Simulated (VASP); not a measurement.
A run of VASP 6.6.1 is set up as follows.

POSCAR

```
HfS2
1.0
    3.6396641800      0.0000000000      0.0000000000
   -1.8198320900      3.1520416411      0.0000000000
    0.0000000000      0.0000000000      6.0555624700
Hf S
1 2
Direct
    0.0000000000      0.0000000000      0.0000000000
    0.3333333333      0.6666666667      0.2360479500
    0.6666666667      0.3333333333      0.7639520500
```

INCAR.step1

```
PREC     = Accurate       # precision mode
ENCUT    = 600            # plane-wave cutoff, eV
EDIFF    = 1E-8           # SCF threshold, eV
ISMEAR   = -1             # smearing method
SIGMA    = 0.05           # smearing width, eV
LREAL    = False          # projectors in reciprocal space
LASPH    = True           # aspherical terms in the spheres
NELM     = 60             # most SCF steps
ALGO     = Normal         # electronic algorithm
ISIF     = 3              # what is computed and relaxed
LWAVE    = False          # write WAVECAR
LCHARG   = False          # write CHGCAR
GGA      = PE             # functional
IBRION   = 2              # ionic algorithm
NSW      = 40             # ionic steps
EDIFFG   = -0.002         # ionic threshold
```

Contents of INCAR.step2:

```
PREC     = Accurate       # precision mode
ENCUT    = 600            # plane-wave cutoff, eV
EDIFF    = 1E-8           # SCF threshold, eV
ISMEAR   = -1             # smearing method
SIGMA    = 0.05           # smearing width, eV
LREAL    = False          # projectors in reciprocal space
LASPH    = True           # aspherical terms in the spheres
NELM     = 60             # most SCF steps
ALGO     = Normal         # electronic algorithm
ISIF     = 2              # what is computed and relaxed
LWAVE    = False          # write WAVECAR
LCHARG   = False          # write CHGCAR
GGA      = PE             # functional
IBRION   = 8              # ionic algorithm
NSW      = 1              # ionic steps
```

Contents of KPOINTS:

```
Automatic mesh
0
Gamma
  6 6 4
```

Potentials or basis: VASP PAW PBE potentials, release 64 (Hf_pv, S).

Command:

```console
$ cat potpaw_PBE.64/Hf_pv/POTCAR potpaw_PBE.64/S/POTCAR > POTCAR
$ cp INCAR.step1 INCAR
$ mpirun -np 1 vasp_std > vasp.out
$ cp CONTCAR POSCAR
$ cp INCAR.step2 INCAR
$ mpirun -np 1 vasp_std > vasp.out
```

Problem. What does it give for the highest phonon frequency at Γ, LO-TO splitting left out?

Solution. 316 cm⁻¹.

Problem. What does it give for the relaxed volume?

Solution. 25.90 Å³/atom.

Phonon frequencies in cm⁻¹ (negative: imaginary):
| q point | frequencies |
| --- | --- |
| (0.000, 0.000, 0.000) | 0 0 0 136 136 251 251 303 316 |

Caveat: this functional lacks dispersion, which binds the layers, so the pressure and a relaxed spacing across them are unreliable. The run has no spin-orbit coupling, so splittings on Hf are missing.

The PBE phonon run behind this needed 21 min (wall time) on one MPI rank of Intel Xeon Platinum 8559C (Emerald Rapids). The host was shared with other jobs, which can slow a run.
